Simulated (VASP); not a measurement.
TePd: band structure with LDA

TePd:

```
Te Pd
1.0
     4.15887    0.00000    0.00000
    -2.07944    3.60169    0.00000
     0.00000    0.00000    5.61167
Te Pd
2 2
Direct
  0.33333 0.66667 0.25000
  0.66667 0.33333 0.75000
  0.00000 0.00000 0.00000
  0.00000 0.00000 0.50000
```

| Quantity | Value |
| --- | --- |
| Program | VASP 6.6.1 |
| Task | band structure |
| Functional | LDA |
| Potentials or basis | VASP PAW LDA potentials, release 64 (Te, Pd) |
| Cutoff | 520 eV |
| k mesh | 12 × 12 × 7 |
| Occupations | methfessel-paxton, width 0.1 eV |
| Spin | no spin polarisation |
| Further INCAR settings | ALGO = Fast; EDIFF = 1e-06 |

The pressure is -2.5 GPa and the band gap along the path is none (metal or under the smearing width).

Stress tensor (GPa, compression positive):
```
-2.48  0.00  0.00
 0.00 -2.48  0.00
 0.00  0.00 -2.58
```

Levels at the corners of the path, in eV from the Fermi level:
| point | band 12 | band 13 | band 14 | band 15 | band 16 | band 17 | band 18 | band 19 | band 20 |
| --- | --- | --- | --- | --- | --- | --- | --- | --- | --- |
| Γ | -2.18 | -1.17 | -1.17 | -0.21 | 0.48 | 1.74 | 1.74 | 2.22 | 3.23 |
| M | -2.88 | -2.34 | -2.22 | -2.16 | -1.64 | 0.86 | 2.23 | 3.85 | 3.94 |
| M | -2.88 | -2.34 | -2.22 | -2.16 | -1.64 | 0.86 | 2.23 | 3.85 | 3.94 |
| K | -2.24 | -2.24 | -2.23 | -1.20 | -1.20 | -0.52 | -0.52 | 3.06 | 5.78 |
| K | -2.24 | -2.24 | -2.23 | -1.20 | -1.20 | -0.52 | -0.52 | 3.06 | 5.78 |
| Γ | -2.18 | -1.17 | -1.17 | -0.21 | 0.48 | 1.74 | 1.74 | 2.22 | 3.23 |
| Γ | -2.18 | -1.17 | -1.17 | -0.21 | 0.48 | 1.74 | 1.74 | 2.22 | 3.23 |
| A | -3.17 | -1.91 | -1.91 | 0.82 | 0.82 | 0.82 | 0.82 | 4.43 | 4.43 |
| A | -3.17 | -1.91 | -1.91 | 0.82 | 0.82 | 0.82 | 0.82 | 4.43 | 4.43 |
| L | -2.88 | -2.70 | -2.70 | -0.49 | -0.49 | 0.41 | 0.41 | 3.37 | 3.37 |
| L | -2.88 | -2.70 | -2.70 | -0.49 | -0.49 | 0.41 | 0.41 | 3.37 | 3.37 |
| H | -3.04 | -2.39 | -2.39 | -2.01 | -2.01 | 2.10 | 2.10 | 5.31 | 5.31 |
| H | -3.04 | -2.39 | -2.39 | -2.01 | -2.01 | 2.10 | 2.10 | 5.31 | 5.31 |
| A | -3.17 | -1.91 | -1.91 | 0.82 | 0.82 | 0.82 | 0.82 | 4.43 | 4.43 |
| L | -2.88 | -2.70 | -2.70 | -0.49 | -0.49 | 0.41 | 0.41 | 3.37 | 3.37 |
| M | -2.88 | -2.34 | -2.22 | -2.16 | -1.64 | 0.86 | 2.23 | 3.85 | 3.94 |
| K | -2.24 | -2.24 | -2.23 | -1.20 | -1.20 | -0.52 | -0.52 | 3.06 | 5.78 |
| H | -3.04 | -2.39 | -2.39 | -2.01 | -2.01 | 2.10 | 2.10 | 5.31 | 5.31 |

Run time: 45 s on 4 MPI ranks on Intel(R) Xeon(R) Platinum 8559C (Emerald Rapids), with other jobs on the host, peak memory 0.32 GiB a rank.

Caveat: spin-orbit coupling is left out, which moves the levels of the heavy elements.
